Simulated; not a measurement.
# V2O5: the cost of one run

Method: DFT PBE+U, PAW, plane waves, scalar-relativistic; U − J = 3.25 eV on V d.

### 1 The structure to begin with

It takes space group Pmn2_1 (No. 31, orthorhombic). The conventional cell has a = 11.480 Å, b = 4.360 Å, c = 3.555 Å, α = 90.00°, β = 90.00°, γ = 90.00°. Around V (site symmetry 1) lie 5 O at 1.58 to 2.01 Å. O (site symmetry m) is surrounded by 2 V at 1.75 Å. O (site symmetry 1) has 1 V at 1.58 Å as nearest neighbours. Around O (site symmetry 1) lie 3 V at 1.75 to 2.01 Å.

Coordinates:

```xyz
14
Lattice="11.4800 0.0000 0.0000 0.0000 4.3600 0.0000 0.0000 0.0000 3.5550" Properties=species:S:1:pos:R:3 pbc="T T T"
V     1.6761    0.4142    0.0000
V     4.0639    3.9458    1.7775
V     9.8039    0.4142    0.0000
V     7.4161    3.9458    1.7775
O     0.0000    0.7412    0.3911
O     5.7400    3.6188    2.1686
O     1.7794    1.9620    3.2706
O     3.9606    2.3980    1.4931
O     9.7006    1.9620    3.2706
O     7.5194    2.3980    1.4931
O     2.2386    0.1744    1.6353
O     3.5014    4.1856    3.4128
O     9.2414    0.1744    1.6353
O     7.9786    4.1856    3.4128
```

Labels such as O14 number the atoms in the order of the input file.

First come: parallel moments, plain SCF; opposed moments +--+, plain SCF; no spin polarisation; spin on, no moments given (the program may seed its own), plain SCF. What is tried next depends on their ends.

A plain SCF has the search for lower states switched off and ends at the first converged state. 

The total moment includes the space between the atomic spheres.

### 2 Parallel moments, plain SCF

Input file input.yaml:

```yaml
crystal:
  lattice:
    - [11.48, 0.0, 0.0]
    - [0.0, 4.36, 0.0]
    - [0.0, 0.0, 3.555]
  atoms:
    - { symbol: V, position: [0.146, 0.095, 0.0], spin: 2.0 }
    - { symbol: V, position: [0.354, 0.905, 0.5], spin: 2.0 }
    - { symbol: V, position: [0.854, 0.095, 0.0], spin: 2.0 }
    - { symbol: V, position: [0.646, 0.905, 0.5], spin: 2.0 }
    - { symbol: O, position: [0.0, 0.17, 0.11] }
    - { symbol: O, position: [0.5, 0.83, 0.61] }
    - { symbol: O, position: [0.155, 0.45, 0.92] }
    - { symbol: O, position: [0.345, 0.55, 0.42] }
    - { symbol: O, position: [0.845, 0.45, 0.92] }
    - { symbol: O, position: [0.655, 0.55, 0.42] }
    - { symbol: O, position: [0.195, 0.04, 0.46] }
    - { symbol: O, position: [0.305, 0.96, 0.96] }
    - { symbol: O, position: [0.805, 0.04, 0.46] }
    - { symbol: O, position: [0.695, 0.96, 0.96] }
magnetization:
  spin_polarized: true
hamiltonian:
  xc: pbe
  pseudopotentials: { kind: paw }
  hubbard: { sites: [{ species: V, l: d, u_eff: 3.25 }] }
basis:
  ecutwfc: 420
kpoints:
  mp_grid: { grid: [2, 3, 4] }
scf:
  occupations: { method: fermi_dirac, width: 0.05 }
  lower_state_search: "off"
output:
  forces: true
  stress: true
  write_density: true
  write_potential: true
  elf: true
  volumetric_format: npy
```

On the command line:

```console
> dft run input.yaml --threads 4 --pin off --max-ram 9216MiB --backend cpu --events-out ev --progress --plain --runs-dir out
```

Q: Estimate wall time and peak memory on 4 threads of AMD EPYC 7R43 (Zen 3), shared host.

About 38 s, with a peak of 0.77 GiB.
